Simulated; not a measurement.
# A run on Mo₂N that went wrong

Intended: Mo₂N, PBEsol, plane waves and PAW. The input:

```yaml
crystal:
  lattice:
    - [1.4407811828, 0.8318354038, 5.0020960731]
    - [-1.4407811828, 0.8318354038, 5.0020960731]
    - [0.0, -1.6636708075, 5.0020960731]
  atoms:
    - { symbol: Mo, position: [0.24289148, 0.24289148, 0.24289148] }
    - { symbol: Mo, position: [0.75710852, 0.75710852, 0.75710852] }
    - { symbol: "N", position: [0.0, 0.0, 0.0] }
basis:
  ecutwfc: 420
kpoints:
  mp_grid: { grid: [18, 18, 18] }
  mesh: [4, 4, 4]
hamiltonian:
  xc: pbesol
scf:
  occupations: { method: gaussian, width: 0.1 }
output:
  forces: true
  stress: true
  eigenvalues: true
```

Command:

```bash
dft run input.yaml --threads 1 --pin off --max-ram 2560MiB --backend cpu --events-out ev --progress --plain --runs-dir out
```

From the log:

```text
Error: YAML parse error: error: line 14 column 3: unknown field `mesh`, expected one of mp_grid, list, band_path, initial_grid, further_shifts
  --> <input>:14:3
   |
12 | kpoints:
13 |   mp_grid: { grid: [18, 18, 18] }
14 |   mesh: [4, 4, 4]
   |   ^ unknown field `mesh`, expected one of mp_grid, list, band_path, initial_grid, further_shifts
15 | hamiltonian:
16 |   xc: pbesol
   |
```

Question: What is the cause?
A. Starting moments far too small
B. An SCF threshold too tight for the iterations allowed
C. Too few SCF iterations allowed
D. A key that the program doesn't know
E. Lattice vectors in bohr read as angstrom

Answer: D. The parser takes only the keys that it knows. The cure is the key removed, its setting being given under the right name.

Mended input, as a difference:

```diff
 kpoints:
-  mesh: [4, 4, 4]
```

Result of the mended run: a pressure of -6.99 GPa, a largest force of 0.280 eV/Å, no gap.

The mended run took 25 s on 1 thread of Intel(R) Xeon(R) Platinum 8488C (Sapphire Rapids) (shared host), peak memory 0.62 GiB.